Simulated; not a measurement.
# TiO2 (P3_121): notebook

One crystal, TiO2, is run at these levels: PBE; tasks: band structure.

All numbers are computed with an electronic-structure code; they aren't measurements. Logs are shortened: lines on timing, memory, paths and dates and some standing lists are left out, and cuts for length are marked.

**1. The structure**

It takes space group P3_121 (No. 152, trigonal). The conventional cell has a = 5.582 Å, b = 5.582 Å, c = 6.082 Å, α = 90.00°, β = 90.00°, γ = 120.00°. Ti (site symmetry 2) is surrounded by 4 O at 1.81 to 1.82 Å. O (site symmetry 1) has 2 Ti at 1.81 to 1.82 Å as nearest neighbours.

Measurements of this composition are mostly on another form, of space group No. 141.

**2. Band structure, PBE**

Input file input.yaml:

```yaml
crystal:
  lattice:
    - [5.5822227355, 0.0, 0.0]
    - [-2.7911113678, 4.8343466985, 0.0]
    - [0.0, 0.0, 6.08246788]
  atoms:
    - { symbol: Ti, position: [0.46693675, 0.0, 0.3333333333] }
    - { symbol: Ti, position: [0.0, 0.46693675, 0.6666666667] }
    - { symbol: Ti, position: [0.53306325, 0.53306325, 0.0] }
    - { symbol: O, position: [0.58106572, 0.85143318, 0.1206639333] }
    - { symbol: O, position: [0.72963254, 0.14856682, 0.5460027333] }
    - { symbol: O, position: [0.27036746, 0.41893428, 0.7873306] }
    - { symbol: O, position: [0.85143318, 0.58106572, 0.8793360667] }
    - { symbol: O, position: [0.14856682, 0.72963254, 0.4539972667] }
    - { symbol: O, position: [0.41893428, 0.27036746, 0.2126694] }
hamiltonian:
  xc: pbe
  pseudopotentials: { kind: paw }
kpoints:
  mp_grid: { grid: [6, 6, 5] }
  band_path:
    path:
      - [[0.0, 0.0, 0.0], [0.5, 0.0, 0.0], [0.3333333333, 0.3333333333, 0.0], [0.0, 0.0, 0.0], [0.0, 0.0, 0.5], [0.5, 0.0, 0.5], [0.3333333333, 0.3333333333, 0.5], [0.0, 0.0, 0.5]]
      - [[0.5, 0.0, 0.5], [0.5, 0.0, 0.0]]
      - [[0.3333333333, 0.3333333333, 0.0], [0.3333333333, 0.3333333333, 0.5]]
    npoints: 10
scf:
  occupations: { method: fermi_dirac, width: 0.05 }
  n_extra_bands: 22
output:
  forces: true
  stress: true
  eigenvalues: true
  fatbands: true
```

Potentials or basis: built-in PAW.

Command:

```bash
$ dft run input.yaml --threads 4 --pin off --max-ram 11264MiB --backend cpu --events-out ev --progress --plain --runs-dir out
```

The log of the run:

```text
Warning: RAYON_NUM_THREADS=4 ignored (pool sized by the plan → 4); use --threads N
scf.n_extra_bands = 22 over 36 filled bands (N_el = 72.0): the run solves 58 bands
Engine: dft, aarch64-unknown-linux-gnu
Pseudopotentials: kind: paw
Pseudopotential: Ti, paw, valence charge 12, recommended cutoff 420 eV (normal), Ti.paw
Pseudopotential: O, paw, valence charge 6, recommended cutoff 420 eV (normal), O.paw
Functional definition: PBE
  parameter kappa = 0.804
  parameter beta = 0.06672455060314922
  exchange = pbe_x(kappa = kappa, mu = beta*pi^2/3)
  correlation = pbe_c(beta = beta)
Crystal: 9 atoms, lattice volume = 164.144 Å³
Basis set: ecut = 420 eV, 3201 PW (Γ), exchange–correlation on 80×80×90 points (8 copies of the dense FFT grid, shifted against one another)
Bands: 58, of which v1, the nominal top of the filled ones, is band 36 counted from 1 (35 counted from 0)
Symmetry: 6 space group operations
Space group: P3121 (ITA 152), of the structure as read, at distance tolerance 5.5e-5 Å
k-points: 27 of 180 (time reversal used)
Non-local potential: Ti, projectors of the file, l = 0: 3, l = 1: 2, l = 2: 3, l = 3: 1
Non-local potential: O, projectors of the file, l = 0: 2, l = 1: 2, l = 2: 1
PAW form: soft (Blöchl's): semilocal exchange-correlation on the pseudo side does not see the compensation charge
PAW one-centre angular grid: Ti, 590 points (default); XC on 64 Gauss nodes
PAW one-centre angular grid: O, 110 points (default); XC on 64 Gauss nodes
Initial density: superposition of atomic densities (neutral atoms: chi_scale 0, normalization atom), corrected by the library's trained network
Initial wavefunctions: pseudopotential atomic-orbital guess
Functional: x = pbe(κ = 0.804, μ = 0.2195149727645171), c = pbe(β = 0.06672455060314922)
SCF iter   1: F=—  HF=-10915.892926 eV  |F-HF|=—  |Δ(HF+E_count)|=         —  Δρ=2.40e-3  dr2=4.62e-3  ethr=1.77e-3  ⟨swp⟩=5.0  Hψ=6130  notcnv=0  defer=165
preconditioner: auto → Resta (q_TF=auto, 2.378 Å⁻¹)  ε∞=3.6  [insulator: Δε(μ)=3.631 eV  Ē_g=12.343 eV  σ=0.050 eV  W_gap=1.00  n_scr=28 (ndim 8)  ℏωp=20.1 eV  f_vac=0.300  D(μ)=0.00/eV (n_scr^D=0)  ε∞_Penn≈3.6]
SCF iter   2: F=—  HF=-10915.894326 eV  |F-HF|=—  |Δ(HF+E_count)|=   1.40e-3  Δρ=1.14e-3  dr2=1.13e-3  ethr=6.42e-6  ⟨swp⟩=2.7  Hψ=2590  notcnv=0  defer=167
SCF iter   3: F=—  HF=-10915.895466 eV  |F-HF|=—  |Δ(HF+E_count)|=   1.14e-3  Δρ=7.39e-4  dr2=8.68e-4  ethr=1.57e-6  ⟨swp⟩=2.0  Hψ=1637  notcnv=0  defer=167
SCF iter   4: F=—  HF=-10915.895405 eV  |F-HF|=—  |Δ(HF+E_count)|=   6.06e-5  Δρ=2.07e-4  dr2=7.29e-5  ethr=1.20e-6  ⟨swp⟩=2.0  Hψ=1628  notcnv=0  defer=167
SCF iter   5: F=—  HF=-10915.895504 eV  |F-HF|=—  |Δ(HF+E_count)|=   9.89e-5  Δρ=5.91e-5  dr2=8.03e-6  ethr=1.01e-7  ⟨swp⟩=2.0  Hψ=1505  notcnv=0  defer=167
SCF iter   6: F=—  HF=-10915.895516 eV  |F-HF|=—  |Δ(HF+E_count)|=   1.13e-5  Δρ=1.26e-5  dr2=3.46e-7  ethr=1.11e-8  ⟨swp⟩=2.0  Hψ=1608  notcnv=0  defer=167
SCF iter   7: F=-10915.895516 eV  HF=-10915.895516 eV  |F-HF|=2.97e-8  |Δ(HF+E_count)|=   8.03e-7  Δρ=2.61e-6  dr2=1.60e-8  ethr=1.39e-10  ⟨swp⟩=10.7  Hψ=6849  notcnv=0
SCF 1 converged in 7 iterations: F = -10915.895516 eV  dr2 = 1.60e-8
NSCF: frozen V_eff on 93 k-points
SCF converged after 7 iterations
Free energy (F): -10915.895516 eV
Harris-Foulkes:  -10915.895516 eV  (|F-HF|=2.97e-8)
Internal energy: -10915.895516 eV  (E = F + TS)
E sigma→0 (E₀):  -10915.895516 eV
Fermi energy:    3.283362 eV
--- Per-component energies (eV) ---
  E_band       = -1043.949144
  E_kinetic    = 1867.421063
  E_local      = -7714.419001  (includes V_loc(G=0)·N_el)
  E_nonlocal   = 298.671339
  E_hartree    = 3076.611256
  E_xc         = -735.117646
  E_vxc        = -930.030038  (∫ρ·V_xc dr)
  E_paw        = -4086.087826  (= ΣΔE_a)
  E_vpaw       = -718.829131  (= ΣTr[D̂ρ^β])
  E_aug_tail   = 0.014922  (compensation charges beyond the density's cutoff)
  E_ewald      = -3622.989623
  E_smearing   = -0.000000  (= −TS)
  E_closure    = -0.000000  (closes the sum)
  Σ components = -10915.895516   (vs F -10915.895516, Δ=0.00e0)
--- Forces (eV/Å), atoms counted from 1 ---
  atom   1  Ti     0.00400782     0.00000000     0.00000000
  atom   2  Ti    -0.00200391     0.00347088     0.00000000
  atom   3  Ti    -0.00200391    -0.00347088    -0.00000000
  atom   4  O      0.02640529     0.03835692    -0.02046728
  atom   5  O      0.02640529    -0.03835692     0.02046728
  atom   6  O      0.02001543    -0.04204612    -0.02046728
  atom   7  O      0.02001543     0.04204612     0.02046728
  atom   8  O     -0.04642072     0.00368919    -0.02046728
  atom   9  O     -0.04642072    -0.00368919     0.02046728
  max |Σ_I F_I| component: 9.11e-18 eV/Å
--- Stress (GPa, compression-positive) ---
        1.444333      -0.000000       0.000000
       -0.000000       1.444333      -0.000000
        0.000000      -0.000000       1.461374
  P = ⅓ Tr σ = 1.4500 GPa (14.500 kbar)
--- Band table (eV; the first three rows and the last of 27) ---
  k-point 0: bands = ["-53.7884", "-53.7766", "-53.7766", "-30.2547", "-30.2253", "-30.2253", "-30.2006", "-30.2006", "-30.1024", "-30.0940", "-30.0854", "-30.0854", "-14.5903", "-14.0542", "-14.0542", "-13.9198", "-13.9198", "-13.8858", "-1.4002", "-1.4002", "-1.3302", "-1.2094", "-1.2094", "-1.0395", "-0.9679", "-0.8287", "-0.8287", "0.1797", "0.1797", "0.3532", "0.5626", "0.6183", "0.6183", "1.1303", "1.1395", "1.1395", "5.0715", "5.6419", "5.6419", "6.0590", "6.0590", "6.2140", "6.7371", "6.7371", "7.0736", "7.5366", "7.5827", "7.8557", "7.8557", "9.1834", "9.1834", "9.2454", "11.7693", "11.7693", "13.0767", "13.0767", "13.7990", "13.8812"]
  k-point 1: bands = ["-53.7878", "-53.7797", "-53.7742", "-30.2517", "-30.2288", "-30.2278", "-30.2177", "-30.1740", "-30.1044", "-30.0987", "-30.0944", "-30.0762", "-14.5571", "-14.1870", "-13.9553", "-13.9213", "-13.9148", "-13.8888", "-1.3998", "-1.3699", "-1.3474", "-1.3258", "-1.0787", "-1.0771", "-0.9619", "-0.9012", "-0.6278", "0.0709", "0.1378", "0.2355", "0.3123", "0.5300", "0.9029", "1.1585", "1.2283", "1.2906", "5.1603", "5.3097", "5.6634", "5.9739", "6.0454", "6.2037", "6.5586", "6.9784", "7.2836", "7.5371", "7.7942", "7.9122", "8.0895", "9.0303", "9.0868", "9.1457", "10.5079", "12.3502", "13.4246", "13.4430", "13.8713", "13.9732"]
  k-point 2: bands = ["-53.7858", "-53.7830", "-53.7729", "-30.2440", "-30.2368", "-30.2348", "-30.2216", "-30.1452", "-30.1197", "-30.1015", "-30.1000", "-30.0704", "-14.4648", "-14.3326", "-13.9218", "-13.9064", "-13.9025", "-13.8966", "-1.3893", "-1.3853", "-1.3796", "-1.2892", "-1.1796", "-1.0806", "-0.9360", "-0.6958", "-0.4694", "-0.1864", "-0.0142", "0.0036", "0.3973", "0.4689", "0.8587", "1.3708", "1.3964", "1.4101", "5.0564", "5.3482", "5.4960", "5.8610", "5.8793", "6.0237", "6.8394", "7.1495", "7.1953", "8.0564", "8.1295", "8.3096", "8.4750", "8.6765", "8.8396", "8.8775", "9.2380", "12.4577", "13.7443", "14.0436", "14.0685", "14.2609"]
  k-point 26: bands = ["-53.7844", "-53.7794", "-53.7779", "-30.2551", "-30.2373", "-30.2317", "-30.1853", "-30.1746", "-30.1330", "-30.0916", "-30.0841", "-30.0823", "-14.3724", "-14.1828", "-14.1290", "-13.9137", "-13.9129", "-13.9074", "-1.3968", "-1.3580", "-1.2671", "-1.2172", "-1.2107", "-1.1802", "-0.7051", "-0.5617", "-0.5103", "-0.3399", "-0.1586", "-0.1564", "0.5065", "0.6000", "0.8033", "0.9332", "1.0153", "1.1243", "5.7016", "5.8128", "6.0877", "6.1992", "6.2006", "6.4484", "6.7617", "6.9983", "7.2352", "7.4904", "7.7547", "8.2980", "8.6157", "8.6344", "8.6946", "10.3912", "10.7235", "10.8494", "11.2148", "11.4710", "11.9824", "15.4109"]
```

Run time: 50 s. Hardware: 4 threads of Arm Neoverse N1, shared host; peak memory 0.79 GiB.

What came out:

```yaml
Free_energy: -10915.8955 eV
Pressure: 1.5 GPa
Largest_force: 0.051 eV/Å
Band_gap_on_the_k_mesh: 3.64 eV, indirect (least direct gap 3.65 eV)
Band_gap_along_the_path: 3.57 eV, direct
```

Forces on the atoms (eV/Å):
```
Ti   0.004  0.000  0.000
Ti  -0.002  0.003  0.000
Ti  -0.002 -0.003  0.000
O    0.026  0.038 -0.020
O    0.026 -0.038  0.020
O    0.020 -0.042 -0.020
O    0.020  0.042  0.020
O   -0.046  0.004 -0.020
O   -0.046 -0.004  0.020
```

Levels at the corners of the path, in eV from the valence-band top:
```
point  band 34  band 35  band 36  band 37  band 38  band 39
    Γ    -0.32    -0.31    -0.31     3.62     4.19     4.19
    M    -0.79    -0.19    -0.03     3.85     3.85     4.17
    K    -0.35    -0.35    -0.07     3.70     4.20     4.20
    Γ    -0.32    -0.31    -0.31     3.62     4.19     4.19
    A    -0.05    -0.05     0.00     3.57     3.98     3.98
    L    -0.43    -0.29    -0.25     4.12     4.33     4.38
    H    -0.51    -0.51    -0.31     4.37     4.49     4.49
    A    -0.05    -0.05     0.00     3.57     3.98     3.98
    L    -0.43    -0.29    -0.25     4.12     4.33     4.38
    M    -0.79    -0.19    -0.03     3.85     3.85     4.17
    K    -0.35    -0.35    -0.07     3.70     4.20     4.20
    H    -0.51    -0.51    -0.31     4.37     4.49     4.49
```

Caveat: the k mesh misses the band edges, so the gap on the mesh is wider than the one along the path; the pressure holds a Pulay correction of +0.4 GPa for the finite cutoff. PBE gaps usually lie below the measured ones, often by a third to a half.

**3. Band structure, PBE**

input.yaml, as its differences from that of step 2:

```diff
@@ -17,3 +17,3 @@
   xc: pbe
-  pseudopotentials: { kind: paw }
+  pseudopotentials: { kind: paw, level: accurate }
 kpoints:
@@ -33,2 +33,2 @@
   eigenvalues: true
-  fatbands: true
+  fatbands: false
```

Potentials or basis: built-in PAW earlier set.

Command:

```bash
$ dft run input.yaml --threads 4 --pin off --max-ram 11264MiB --backend cpu --events-out ev --progress --plain --runs-dir out
```

It took 99 s on 4 threads of Arm Neoverse N1, shared host; peak memory 1.9 GiB.

It converged, with:

```yaml
Free_energy: -10916.1123 eV
Pressure: 1.4 GPa
Largest_force: 0.048 eV/Å
Band_gap_on_the_k_mesh: 3.63 eV, indirect (least direct gap 3.64 eV)
Band_gap_along_the_path: 3.57 eV, direct
```

Forces in eV/Å, atoms in the order of the input:
```
Ti   0.005  0.000  0.000
Ti  -0.002  0.004  0.000
Ti  -0.002 -0.004  0.000
O    0.026  0.036 -0.019
O    0.026 -0.036  0.019
O    0.019 -0.040 -0.019
O    0.019  0.040  0.019
O   -0.044  0.004 -0.019
O   -0.044 -0.004  0.019
```

Levels at the corners of the path, in eV from the valence-band top:
| point | band 33 | band 34 | band 35 | band 36 | band 37 | band 38 | band 39 | band 40 |
| --- | --- | --- | --- | --- | --- | --- | --- | --- |
| Γ | -0.83 | -0.32 | -0.31 | -0.31 | 3.62 | 4.19 | 4.19 | 4.61 |
| M | -0.80 | -0.79 | -0.19 | -0.03 | 3.85 | 3.85 | 4.16 | 4.78 |
| K | -0.91 | -0.35 | -0.35 | -0.07 | 3.69 | 4.20 | 4.20 | 4.97 |
| Γ | -0.83 | -0.32 | -0.31 | -0.31 | 3.62 | 4.19 | 4.19 | 4.61 |
| A | -0.60 | -0.05 | -0.05 | 0.00 | 3.57 | 3.97 | 3.97 | 4.39 |
| L | -0.74 | -0.43 | -0.29 | -0.25 | 4.11 | 4.33 | 4.37 | 4.81 |
| H | -0.76 | -0.51 | -0.51 | -0.31 | 4.37 | 4.49 | 4.49 | 4.78 |
| A | -0.60 | -0.05 | -0.05 | 0.00 | 3.57 | 3.97 | 3.97 | 4.39 |
| L | -0.74 | -0.43 | -0.29 | -0.25 | 4.11 | 4.33 | 4.37 | 4.81 |
| M | -0.80 | -0.79 | -0.19 | -0.03 | 3.85 | 3.85 | 4.16 | 4.78 |
| K | -0.91 | -0.35 | -0.35 | -0.07 | 3.69 | 4.20 | 4.20 | 4.97 |
| H | -0.76 | -0.51 | -0.51 | -0.31 | 4.37 | 4.49 | 4.49 | 4.78 |

Caveat: the k mesh misses the band edges, so the gap on the mesh is wider than the one along the path. PBE gaps usually lie below the measured ones, often by a third to a half.

**4. Band structure, PBE**

input.yaml, as its differences from that of step 3:

```diff
@@ -17,3 +17,3 @@
   xc: pbe
-  pseudopotentials: { kind: paw, level: accurate }
+  pseudopotentials: { kind: paw, source: jth }
 kpoints:
```

Potentials or basis: JTH PAW.

Command:

```bash
$ dft run input.yaml --threads 4 --pin off --max-ram 11264MiB --backend cpu --events-out ev --progress --plain --runs-dir out
```

Run time: 2.7 min. Hardware: 4 threads of Arm Neoverse N1, shared host; peak memory 3.1 GiB.

The run converged. Its results:

| Property | Result |
| --- | --- |
| Free energy | -10915.0422 eV |
| Pressure | 1.8 GPa |
| Largest force | 0.070 eV/Å |
| Band gap on the k mesh | 3.63 eV, indirect (least direct gap 3.64 eV) |
| Band gap along the path | 3.56 eV, direct |

Forces in eV/Å, atoms in the order of the input:
```
Ti  -0.002  0.000  0.000
Ti   0.001 -0.001  0.000
Ti   0.001  0.001  0.000
O    0.032  0.054 -0.031
O    0.032 -0.054  0.031
O    0.031 -0.055 -0.031
O    0.031  0.055  0.031
O   -0.063  0.001 -0.031
O   -0.063 -0.001  0.031
```

Levels at the corners of the path, in eV from the valence-band top:
```
point  band 33  band 34  band 35  band 36  band 37  band 38  band 39  band 40
    Γ    -0.83    -0.32    -0.31    -0.31     3.62     4.19     4.19     4.61
    M    -0.79    -0.79    -0.19    -0.03     3.85     3.85     4.16     4.78
    K    -0.90    -0.35    -0.35    -0.07     3.69     4.20     4.20     4.97
    Γ    -0.83    -0.32    -0.31    -0.31     3.62     4.19     4.19     4.61
    A    -0.60    -0.05    -0.05     0.00     3.56     3.97     3.97     4.39
    L    -0.74    -0.43    -0.29    -0.25     4.11     4.33     4.37     4.81
    H    -0.76    -0.51    -0.51    -0.31     4.37     4.49     4.49     4.78
    A    -0.60    -0.05    -0.05     0.00     3.56     3.97     3.97     4.39
    L    -0.74    -0.43    -0.29    -0.25     4.11     4.33     4.37     4.81
    M    -0.79    -0.79    -0.19    -0.03     3.85     3.85     4.16     4.78
    K    -0.90    -0.35    -0.35    -0.07     3.69     4.20     4.20     4.97
    H    -0.76    -0.51    -0.51    -0.31     4.37     4.49     4.49     4.78
```

Caveat: the k mesh misses the band edges, so the gap on the mesh is wider than the one along the path.

[end of part 1 of 2]
